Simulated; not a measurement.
**YRu₂Si₂: how the free axis answers a strain**

YRu₂Si₂, I4/mmm, a = 4.136 Å, c = 9.507 Å. The structure is a COD entry; whether it is the stable form wasn't checked. The program: PBEsol, PAW, 420 eV, Γ-centred 8×8×4 mesh on 10 atoms, Gaussian smearing 0.10 eV; no spin polarisation. Series: uniaxial strain along a, with b, c and atoms relaxed; x is the strain in per cent. y is the change of c in per cent of 9.507 Å.

```tsv
x (%)	y (%)
-6.0	?
-4.0	1.60
-2.0	0.71
0.0	0.00
2.0	-0.61
4.0	-1.07
6.0	-1.47
```

Task: Fit y = c1 x + c2 x² to the other rows, say what c1 measures, and predict the missing y.

Result: Least squares on the rows shown. y = −0.3351 x + 0.01540 x². So −c1 = 0.335 is Poisson's ratio for this pair of axes. At x = -6.0 the fit asked for gives 2.57 %. The run gave 2.60 %, so the fit is 0.03 % too low, within twice the rms miss on the fitted rows (0.02 %).

Cost: 7 runs of about 51 core-minutes in all, on Arm Neoverse N1 (shared hosts).